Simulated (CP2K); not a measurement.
Wanted: the native input for a CP2K 2026.2 run.

```
Task                                : single point
Functional                          : PBE
Potentials or basis                 : POTENTIAL_UZH W GTH-PBE-q14, Al GTH-PBE-q3, B GTH-PBE-q3; ccGRB-D basis
Density cutoff                      : 6123 eV
k mesh                              : 9 × 9 × 9
Occupations                         : fermi-dirac, width 0.05 eV
Spin                                : no spin polarisation
SCF solver                          : diagonalisation with k points
Quickstep method                    : GPW
EPS_DEFAULT                         : 1.0E-9
EPS_SCF                             : 1.0E-6
MAX_SCF                             : 100
SCF_GUESS                           : ATOMIC
k points reduced by the point group : yes
Mesh centred on Gamma               : yes
CHOLESKY                            : OFF
EPS_EIGVAL                          : 1.0E-7
MIXING METHOD                       : BROYDEN_MIXING
MIXING ALPHA                        : 0.4
NBUFFER                             : 8
NGRIDS                              : 4
Basis sets                          : W ccGRB-D-q14, Al ccGRB-D-q3, B ccGRB-D-q3
Potentials                          : W GTH-PBE-q14 of POTENTIAL_UZH, Al GTH-PBE-q3 of POTENTIAL_UZH, B GTH-PBE-q3 of POTENTIAL_UZH
ADDED_MOS                           : [24]
MPI ranks                           : 2
REL_CUTOFF (Ry)                     : 60 Ry
MIXING BETA (1/bohr)                : 1.5 1/bohr
CUTOFF of the grids                 : 450 Ry
```

The system is AlBW.

```
W Al B
1.0
     7.14094    0.00000    0.00000
    -6.42128    3.12414    0.00000
     0.00000    0.00000    3.10445
W Al B
2 2 2
Direct
  0.90958 0.09042 0.25000
  0.09042 0.90958 0.75000
  0.30014 0.69986 0.75000
  0.69986 0.30014 0.25000
  0.46548 0.53452 0.75000
  0.53452 0.46548 0.25000
```

The cell comes from a database or a generator and needn't be the stable form of this composition.

The input as run:

albw_scf.inp

```
&GLOBAL
  PROJECT albw_scf
  RUN_TYPE ENERGY_FORCE
  PRINT_LEVEL LOW
&END GLOBAL
&FORCE_EVAL
  METHOD QS
  STRESS_TENSOR ANALYTICAL
  &DFT
    BASIS_SET_FILE_NAME BASIS_ccGRB_UZH
    POTENTIAL_FILE_NAME POTENTIAL_UZH
    &MGRID
      CUTOFF 450
      REL_CUTOFF 60
      NGRIDS 4
    &END MGRID
    &QS
      METHOD GPW
      EPS_DEFAULT 1.0E-9
    &END QS
    &KPOINTS
      SCHEME MONKHORST-PACK 9 9 9
      GAMMA_CENTERED T
      SYMMETRY T
      SYMMETRY_BACKEND SPGLIB
    &END KPOINTS
    &SCF
      SCF_GUESS ATOMIC
      EPS_SCF 1.0E-6
      MAX_SCF 100
      ADDED_MOS 24
      CHOLESKY OFF
      EPS_EIGVAL 1.0E-7
      &DIAGONALIZATION ON
        ALGORITHM STANDARD
      &END DIAGONALIZATION
      &MIXING ON
        METHOD BROYDEN_MIXING
        ALPHA 0.4
        BETA 1.5
        NBUFFER 8
      &END MIXING
      &SMEAR ON
        METHOD FERMI_DIRAC
        ELECTRONIC_TEMPERATURE 580.23
      &END SMEAR
    &END SCF
    &XC
      &XC_FUNCTIONAL PBE
      &END XC_FUNCTIONAL
    &END XC
    &PRINT
      &KPOINTS ON
      &END KPOINTS
      &MULLIKEN ON
      &END MULLIKEN
      &MO ON
        ENERGIES T
        OCCUPATION_NUMBERS T
        &EACH
          QS_SCF 0
        &END EACH
        ADD_LAST NUMERIC
      &END MO
      &E_DENSITY_CUBE ON
        STRIDE 1
      &END E_DENSITY_CUBE
      &V_HARTREE_CUBE ON
        STRIDE 1
      &END V_HARTREE_CUBE
      &ELF_CUBE ON
        STRIDE 1
      &END ELF_CUBE
    &END PRINT
  &END DFT
  &SUBSYS
    &CELL
      A 7.1409417232 0.0000000000 0.0000000000
      B -6.4212758399 3.1241423275 0.0000000000
      C 0.0000000000 0.0000000000 3.1044452500
      PERIODIC XYZ
    &END CELL
    &COORD
      SCALED
      W   0.9095817500 0.0904182500 0.2500000000
      W   0.0904182500 0.9095817500 0.7500000000
      Al  0.3001384700 0.6998615300 0.7500000000
      Al  0.6998615300 0.3001384700 0.2500000000
      B   0.4654847100 0.5345152900 0.7500000000
      B   0.5345152900 0.4654847100 0.2500000000
    &END COORD
    &KIND W
      BASIS_SET ccGRB-D-q14
      POTENTIAL GTH-PBE-q14
    &END KIND
    &KIND Al
      BASIS_SET ccGRB-D-q3
      POTENTIAL GTH-PBE-q3
    &END KIND
    &KIND B
      BASIS_SET ccGRB-D-q3
      POTENTIAL GTH-PBE-q3
    &END KIND
    &PRINT
      &ATOMIC_COORDINATES ON
      &END ATOMIC_COORDINATES
      &CELL ON
      &END CELL
      &SYMMETRY ON
      &END SYMMETRY
    &END PRINT
  &END SUBSYS
  &PRINT
    &FORCES ON
    &END FORCES
    &STRESS_TENSOR ON
    &END STRESS_TENSOR
  &END PRINT
&END FORCE_EVAL
```

Potentials or basis: POTENTIAL_UZH W GTH-PBE-q14, Al GTH-PBE-q3, B GTH-PBE-q3; ccGRB-D basis.

Run with:

```sh
$ OMP_NUM_THREADS=1 mpirun -n 2 cp2k.psmp -i albw_scf.inp -o albw_scf.out
```

It gave:

```yaml
Pressure: 5.0 GPa
Largest_force: 0.245 eV/Å
Band_gap_on_the_k_mesh: none (metal or under the smearing width)
Mulliken_charges: W +0.97; Al +0.38; B -1.36 e
```

Caveat: Mulliken charges move with the basis; the basis of atomic orbitals isn't converged, which shifts pressures, moduli and gaps.

Run time: 82 s on 2 MPI ranks on Arm Neoverse V2, with other jobs on the host.
